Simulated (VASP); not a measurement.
CrAgO2:

```
Cr Ag O
1.0
     1.49250    0.86170    6.17000
    -1.49250    0.86170    6.17000
     0.00000   -1.72339    6.17000
Cr Ag O
1 1 2
Direct
  0.50000 0.50000 0.50000
  0.00000 0.00000 0.00000
  0.11190 0.11190 0.11190
  0.88810 0.88810 0.88810
```

Base run:

| Quantity | Value |
| --- | --- |
| Program | VASP 6.6.1 |
| Functional | PBE |
| Potentials or basis | VASP PAW PBE potentials, release 64 (Cr_pv, Ag, O) |
| Cutoff | 520 eV |
| k mesh | 7 × 7 × 7 |
| Occupations | gaussian, width 0.05 eV |
| Spin | collinear spin, ferromagnetic start |
| Starting moments | [3.0, 0.0, 0.0, 0.0] μB |
| Fixed moment | 4 μB |
| Hubbard terms | Ag d U = 4 eV, Cr d U = 4 eV |

Its results: pressure 12.6 GPa; net moment 4.00 μB per cell; site moments Cr +3.09; Ag +0.46; O +0.11 μB; largest force 0.105 eV/Å.

Q: The run is repeated on the same cell with these changes: fixed moment from 4 μB to none; further incar settings from ALGO = Normal; EDIFF = 1e-07; NBANDS = 30 to ALGO = Fast; EDIFF = 1e-06; NBANDS = 30. What comes out?

A: Pressure 8.4 GPa; net moment 3.00 μB per cell; site moments Cr +2.96; Ag +0.02; O -0.04 μB; largest force 0.042 eV/Å.

Caveats: a cell with one magnetic atom can't hold antiferromagnetic order, which such compounds often take; the total moment is fixed, so each spin has its own Fermi level (some runs).

Time and hardware: of two timed runs behind this (PBE+U single point; inputs of 4 atoms), the shorter needed 4.3 min of wall time and the longer 5.4 min, on one MPI rank of Intel Xeon Platinum 8488C (Sapphire Rapids). Launch command: `mpirun -np 1 vasp_std > vasp.out`. The hosts were shared with other jobs.
